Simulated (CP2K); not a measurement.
Runs of CP2K 2026.2 on CsGeI3. The structure is trigonal, space group R3m (No. 160). The conventional cell has a = 8.358 Å, b = 8.358 Å, c = 10.610 Å, α = 90.00°, β = 90.00°, γ = 120.00°. Cs (site symmetry 3m) is surrounded by 12 I at 4.18 to 4.31 Å. I (site symmetry m) has 1 Ge at 2.75 Å as nearest neighbours. Around Ge (site symmetry 3m) lie 3 I at 2.75 Å. 

| level | potentials or basis | smearing | EPS_DEFAULT | NGRIDS | points a segment of the path (NPOINTS) | bands added on the path | CUTOFF of the grids | pressure (GPa) | largest force (eV/Å) |
| --- | --- | --- | --- | --- | --- | --- | --- | --- | --- |
| TASK | POTENTIAL_UZH Cs GTH-SCAN-q9, I GTH-SCAN-q7, Ge GTH-SCAN-q4; TZVP-MOLOPT-SCAN-GTH basis | fermi-dirac 0.1 eV | 1.0E-9 | 5 | 6 | 2 | 675 Ry | 4.5 | 0.40 |
| LDA | GTH_POTENTIALS Cs GTH-PADE-q9, I GTH-PADE-q7, Ge GTH-PADE-q4; TZVP-MOLOPT-PBE-GTH basis | fermi-dirac 0.0259 eV | 1.0E-10 | 5 | 6 | 4 | 450 Ry | (a) | 0.07 |
| SCAN | POTENTIAL_UZH Cs GTH-SCAN-q9, I GTH-SCAN-q7, Ge GTH-SCAN-q4; TZVP-MOLOPT-SCAN-GTH basis | fermi-dirac 0.0259 eV | 1.0E-9 | 4 | 8 | 6 | 675 Ry | 0.2 | (b) |
| r2SCAN | POTENTIAL_UZH Cs GTH-SCAN-q9, I GTH-SCAN-q7, Ge GTH-SCAN-q4; TZVP-MOLOPT-SCAN-GTH basis | fermi-dirac 0.05 eV | 1.0E-10 | 5 | 6 | 6 | 675 Ry | 0.2 | 0.17 |

Alike in all rows: task band structure; no spin polarisation; cell as given; k mesh 5 × 5 × 5.

Task: Estimate the missing entries.

Result: (a) -1.2; (b) 0.06.

Caveats: the basis of atomic orbitals isn't converged, which shifts pressures, moduli and gaps; the potentials were made for another functional, which shifts forces and pressure (some runs).

Wall times with 5 atoms in the input: LDA band structure, 11 s; r2SCAN band structure, 21 s; TASK band structure, 21 s; SCAN band structure, 41 s. They ran on 3 MPI ranks of Arm Neoverse V1 or Arm Neoverse V2. Launch command: `OMP_NUM_THREADS=1 mpirun -n 3 cp2k.psmp -i csgei3_bands.inp -o csgei3_bands.out`. Each time covers all that its run computed. The hosts were shared, so the times are rough.
